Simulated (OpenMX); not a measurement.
Runs of OpenMX 3.8.5 on BaO2. It takes space group I4/mmm (No. 139, tetragonal). The conventional cell has a = 3.802 Å, b = 3.802 Å, c = 6.779 Å, α = 90.00°, β = 90.00°, γ = 90.00°. Ba (site symmetry 4/mmm) has 10 O at 2.65 to 2.79 Å as nearest neighbours. O (site symmetry 4mm) has 1 O at 1.48 Å as nearest neighbours. 

```tsv
level	gap on the mesh (eV)	pressure (GPa)	largest force (eV/Å)
PBE+D3(BJ)	1.68	(a)	1.61
PBE+D3	1.68	4.6	1.61
PBE	1.68	(b)	1.61
PBE+D4	1.68	4.4	1.64
```

Alike in all rows: task single point; potentials or basis OpenMX 2013 PBE set, Ba10.0-s3p2d2, O6.0-s2p2d1, grid cutoff 400 Ry; no spin polarisation; cell as given; k mesh 7 × 7 × 7; smearing fermi-dirac 0.05 eV.

Task: Fill in the values left out.

Result: (a) 4.3; (b) 6.1.

Caveats: spin-orbit coupling is left out, which moves the levels of the heavy elements; an odd mesh through Γ misses points on the zone boundary, where band edges often lie; the basis of atomic orbitals isn't converged, which shifts pressures, moduli and gaps; forces of over 1 eV/Å show positions far from the minimum, so gaps and moduli don't describe the material at rest.

A k mesh can miss the band edges, and the runs leave out spin-orbit coupling on Ba.

Wall times with 3 atoms in the input: PBE+D3 single point, 2.2 min; PBE+D3(BJ) single point, 2.2 min; PBE single point, 2.2 min; PBE+D4 single point, 2.2 min. They ran on one thread of Arm Neoverse V2. The times give a sense of scale, and aren't a controlled comparison. The hosts were shared with other jobs, which can slow a run.
